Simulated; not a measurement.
AlGaN2: how the free axis answers a strain

AlGaN2, P-4m2, a = 3.168 Å, c = 4.463 Å. The structure is a Materials Project entry; whether it is the stable form wasn't checked. The program: PBE, PAW, 420 eV, Γ-centred 8×8×6 mesh on 4 atoms, Gaussian smearing 0.02 eV; no spin polarisation. Series: uniaxial strain along a, with b, c and atoms relaxed; x is the strain in per cent. y is the change of c in per cent of 4.463 Å.

| x (%) | y (%) |
| --- | --- |
| -6.0 | 3.25 |
| -4.0 | 2.22 |
| -2.0 | 1.14 |
| 0.0 | 0.00 |
| 2.0 | -1.20 |
| 4.0 | ? |
| 6.0 | -3.79 |

**Question.** Fit y = c1 x + c2 x² to the other rows, say what c1 measures, and predict the missing y.

**Answer.** Least squares on the rows shown. y = −0.5863 x − 0.007528 x². So −c1 = 0.586 is Poisson's ratio for this pair of axes, over the isotropic limit of 0.5, which a direction in an anisotropic crystal may pass. Along b the same runs (not shown) give -0.10: b grows with the strained axis. At x = 4.0 the fit asked for gives -2.47 %. The run gave -2.46 %, so the fit is 0.01 % too low, a small miss on the scale of the series.

Cost: 14 of the runs behind this (inputs of 4 atoms) took 2 to 37 s of wall time each (median 8.3 s), on one thread of Intel Xeon 6975P-C (Granite Rapids). The hosts were shared with other jobs. The program was a development build.
